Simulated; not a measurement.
This input for VAu4 was spoiled on purpose:

```yaml
crystal:
  lattice:
    - [0.0, 6.5265272275, 0.0]
    - [6.5265272275, 0.0, 0.0]
    - [6.5265272275, 6.5265272275, -4.0504266943]
  atoms:
    - { symbol: Au, position: [0.3954451422, 0.2048006565, 0.0] }
    - { symbol: Au, position: [0.6045548243, 0.7951992449, 0.5] }
    - { symbol: Au, position: [0.7951992449, 0.3954451757, 0.5] }
    - { symbol: Au, position: [0.2048006565, 0.6045548578, 0.0] }
    - { symbol: V, position: [1.0, 0.0, 0.0], spin: 1.0 }
    - { symbol: Au, position: [0.3954451757, 0.2048007551, 0.5] }
    - { symbol: Au, position: [0.6045548578, 0.7951993435, 0.0] }
    - { symbol: Au, position: [0.7951993435, 0.3954451422, 0.0] }
    - { symbol: Au, position: [0.2048007551, 0.6045548243, 0.5] }
    - { symbol: V, position: [1.0, 0.0, 0.5], spin: -1.0 }
basis:
  ecutwfc: 420
  ecutrho_ratio: 4
kpoints:
  mp_grid: { grid: [8, 8, 4], kspacing: 0.3 }
hamiltonian:
  xc: pbe
scf:
  occupations: { method: gaussian, width: 0.05 }
  max_iter: 75
output:
  forces: true
  stress: true
magnetization:
  spin_polarized: true
```

Launched as:
```sh
dft run input.yaml --threads 4 --pin off --max-ram 7168MiB --backend cpu --events-out ev --progress --plain --runs-dir out
```

Task: What is wrong with it?

Result: Both a mesh and a spacing. Against the sound input: kpoints.mp_grid.kspacing: 0.3 (the cap on iterations is only a precaution).

What the program printed:

```
Error: invalid value for `kpoints.mp_grid.kspacing`: mutually exclusive with `grid` — set one or the other
```

The input was refused before any iteration. It ran for 0.05 s on 4 threads of Arm Neoverse V2, with other jobs on the host, peak memory 0.077 GiB. The run before the change (PBE, 420 eV, 8×8×4 mesh) gave:

| run | P (GPa) | gap on the mesh (eV) | cell moment (μB) | largest force component (eV/Å) |
| --- | --- | --- | --- | --- |
| sound | 0.0 | metal | 0.00 | 0.005 |

The two runs also differ in their start: the sound one had the moments 0.00, 0.00, 0.00, 0.00, 2.43, 0.00, 0.00, 0.00, 0.00, -2.43 μB typed, and went on from the state of an earlier run.

The chain of runs began from a structure of the Materials Project database, expanded in volume; all values here are this work's own. Such entries can be computed or ordered models and not known phases.

Of that run: The run wasn't fully tested for a lower electronic state.
